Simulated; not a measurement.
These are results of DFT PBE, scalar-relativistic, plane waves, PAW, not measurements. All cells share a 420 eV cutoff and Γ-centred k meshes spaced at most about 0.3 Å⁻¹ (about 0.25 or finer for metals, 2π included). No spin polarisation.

Each guess is relaxed in cell and atoms at zero pressure, on a coarse mesh first where it starts far from rest and then on a converged one. The steps can't lower the symmetry of the start, but it can rise. Energies are static (0 K, no zero-point motion).

Two unrelaxed guesses for AlBW:

Guess 1.

```cif
data_structure
_symmetry_space_group_name_H-M 'Pmmm'
_symmetry_Int_Tables_number 47
_cell_length_a 2.6547
_cell_length_b 2.9688
_cell_length_c 5.0366
_cell_angle_alpha 90.000
_cell_angle_beta 90.000
_cell_angle_gamma 90.000
_cell_volume 39.69
loop_
_atom_site_label
_atom_site_type_symbol
_atom_site_symmetry_multiplicity
_atom_site_Wyckoff_symbol
_atom_site_fract_x
_atom_site_fract_y
_atom_site_fract_z
_atom_site_occupancy
Al1 Al 1 g 0.00000 0.50000 0.50000 1
B1 B 1 e 0.00000 0.50000 0.00000 1
W1 W 1 d 0.50000 0.00000 0.50000 1
```

Guess 2.

```cif
data_structure
_symmetry_space_group_name_H-M 'P6_3mc'
_symmetry_Int_Tables_number 186
_cell_length_a 3.6034
_cell_length_b 3.6034
_cell_length_c 8.6115
_cell_angle_alpha 90.000
_cell_angle_beta 90.000
_cell_angle_gamma 120.000
_cell_volume 96.84
loop_
_atom_site_label
_atom_site_type_symbol
_atom_site_symmetry_multiplicity
_atom_site_Wyckoff_symbol
_atom_site_fract_x
_atom_site_fract_y
_atom_site_fract_z
_atom_site_occupancy
Al1 Al 2 a 0.00000 0.00000 0.24723 1
B1 B 2 a 0.00000 0.00000 0.91558 1
W1 W 2 b 0.33333 0.66667 0.16755 1
```

**Question.** Where do they end, and which end is lower?

**Answer.** Guess 2 ends lower, by 1.16 eV/atom. Guess 1: Pmmm at 13.2 Å³/atom → Pmmm at 16.7 Å³/atom; Guess 2: P6_3mc at 16.1 Å³/atom → P6_3/mmc at 15.7 Å³/atom. Counting B atoms around Al and W (those within 1.25 times the shortest such distance or 1.15 times the sum of covalent radii; the shortest distance is added where it is long for a bond), the end of guess 1 has Al 2, W 8 from 3.4 Å and the end of guess 2 has Al 2, W 3. End of guess 1. Conventional cell: a = 2.596 Å, b = 4.157 Å, c = 4.639 Å. Al is surrounded by 2 B at 2.08 Å, 2 Al at 2.60 Å and 4 W at 2.66 Å; B has 2 Al at 2.08 Å and 2 B at 2.60 Å; W has 2 W at 2.60 Å and 4 Al at 2.66 Å. End of guess 2. Conventional cell: a = 3.638 Å, c = 8.229 Å. Al is surrounded by 2 B at 2.06 Å and 6 W at 2.94 Å; B is surrounded by 2 Al at 2.06 Å and 3 W at 2.10 Å; W is surrounded by 3 B at 2.10 Å and 6 Al at 2.94 Å.

Ends held by symmetry can be saddle points. Neither end is the lowest form computed: that has space group Cmcm (No. 63), is reached from a cell as deposited in COD and lies 0.99 eV/atom below the better end. Even the lowest of the cells shown lies +0.69 eV/atom against the elements. Spin–orbit coupling, which can matter for W, is left out. Some candidate types were left out of the draw beforehand, so a known form may be missing.
